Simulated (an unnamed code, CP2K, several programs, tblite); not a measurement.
Energy against volume for an 8-atom cell of Cu3SbS4 started from a crystallographic database, at fixed shape and fractional coordinates, computed by several methods (PBE and r2SCAN, where shown, with plane waves in the unnamed code); the cell shown is that of r2SCAN. With free coordinates or axes held, a curve is too stiff, and on another method's shape its minimum isn't the method's own volume. Space group I-42m (No. 121), tetragonal; conventional cell a = 5.370 Å, c = 10.746 Å, 19.37 Å³ an atom. Cu has 4 S at 2.29 Å; Cu has 4 S at 2.30 Å; Sb has 4 S at 2.44 Å; S has 3 Cu at 2.29–2.30 Å and 1 Sb at 2.44 Å. Spin-unpolarised throughout; all numbers are computed. Energies count from each curve's lowest point; fits are third-order Birch-Murnaghan.

```yaml
crystal:
  lattice:
    - [-2.68489, 2.68489, 5.37323]
    - [2.68489, -2.68489, 5.37323]
    - [2.68489, 2.68489, -5.37323]
  atoms:
    - { symbol: Cu, position: [0.25000, 0.75000, 0.50000] }
    - { symbol: Cu, position: [0.75000, 0.25000, 0.50000] }
    - { symbol: Cu, position: [0.50000, 0.50000, 0.00000] }
    - { symbol: Sb, position: [0.00000, 0.00000, 0.00000] }
    - { symbol: S, position: [0.60691, 0.60691, 0.47696] }
    - { symbol: S, position: [0.39309, 0.87005, 0.00000] }
    - { symbol: S, position: [0.12995, 0.12995, 0.52304] }
    - { symbol: S, position: [0.87005, 0.39309, 0.00000] }
```

GFN1-xTB (tblite), on the shape of the cell shown, as a cluster of 64 atoms at the zone centre:
```csv
V (Å³/atom),E (meV/atom)
17.043,207.67
18.205,79.66
19.367,16.30
20.529,0.00
21.691,18.54
```
V₀ = 20.43 Å³ an atom and B₀ = 86 GPa.

Question: PBE, on the shape of its own relaxed cell, gives
```tsv
V (Å³/atom)	E (meV/atom)
18.772	17.46
19.371	4.13
19.970	0.00
20.570	3.57
21.169	13.60
```
What equilibrium volume and bulk modulus follow?

Answer: V₀ = 19.97 Å³ an atom and B₀ = 68 GPa.

light PBE (260 eV and a coarse mesh), on the shape of the cell shown:
```csv
V (Å³/atom),E (meV/atom)
17.817,79.51
18.592,28.22
19.367,3.11
20.141,0.00
20.916,2.53
21.691,10.16
```
The points scatter about the fit by more than 0.3 meV an atom, since at so low a cutoff the number of plane waves jumps with the volume, so no fit is quoted.

Question: PBE/SZV (CP2K), on the shape of the cell shown, gives
```csv
V (Å³/atom),E (meV/atom)
17.043,315.86
18.205,148.07
19.367,50.34
20.529,5.52
21.691,0.00
```
What equilibrium volume and bulk modulus follow?

Answer: V₀ = 21.28 Å³ an atom and B₀ = 83 GPa. The lowest point lies at an end of the range, so the fit is barely bracketed.

Question: PBE/DZVP (CP2K), on the shape of the cell shown, gives

| V (Å³/atom) | E (meV/atom) |
| --- | --- |
| 17.043 | 155.80 |
| 18.205 | 57.65 |
| 19.367 | 10.66 |
| 20.529 | 0.00 |
| 21.691 | 15.12 |

What equilibrium volume and bulk modulus follow?

Answer: V₀ = 20.37 Å³ an atom and B₀ = 65 GPa.

Wall times, where recorded: PBE single point in the unnamed code (11 runs, 8 atoms), 3.9 to 14 s each on 2 threads. They ran on Arm Neoverse V1. The times give a sense of scale. The hosts were shared, so the times are rough. The unnamed code was a development build.
